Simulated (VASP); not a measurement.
Here is a VASP 6.6.1 calculation.

Contents of INCAR:

```
SYSTEM = Sn2Pt
ALGO = Fast ; EDIFF = 1E-6
ENCUT = 520 ; GGA = PE
ISIF = 2 ; ISMEAR = 0
LASPH = .TRUE. ; LCHARG = .FALSE.
LREAL = .FALSE. ; LWAVE = .FALSE.
NBANDS = 26 ; NELM = 100
PREC = Accurate ; SIGMA = 0.1
```

Contents of KPOINTS:

```
k-points
0
G
  4 4 4
  0 0 0
```

Contents of POSCAR:

```
Sn2Pt
1.0
    0.0000000000      3.2125000000      3.2125000000
    3.2125000000      0.0000000000      3.2125000000
    3.2125000000      3.2125000000      0.0000000000
Sn Pt
2 1
Direct
    0.2500000000      0.2500000000      0.2500000000
    0.7500000000      0.7500000000      0.7500000000
    0.0000000000      0.0000000000      0.0000000000
```

Potentials or basis: VASP PAW PBE potentials, release 64 (Sn_d, Pt).

Launch:

```sh
$ cat potpaw_PBE.64/Sn_d/POTCAR potpaw_PBE.64/Pt/POTCAR > POTCAR
$ mpirun -np 1 vasp_std > vasp.out
```

What does it give for the band gap on the k mesh?

None (metal or under the smearing width).

Predict the pressure.

6.3 GPa.

Caveat: the k mesh is coarse (spacing up to 0.42 Å⁻¹), so the values aren't converged. The run has no spin-orbit coupling, so splittings on Pt are missing.

Time and hardware: the PBE single point behind this (3 atoms in its input) took 10 s on one MPI rank of Intel Xeon 6975P-C (Granite Rapids). The host was shared, so the time is rough.
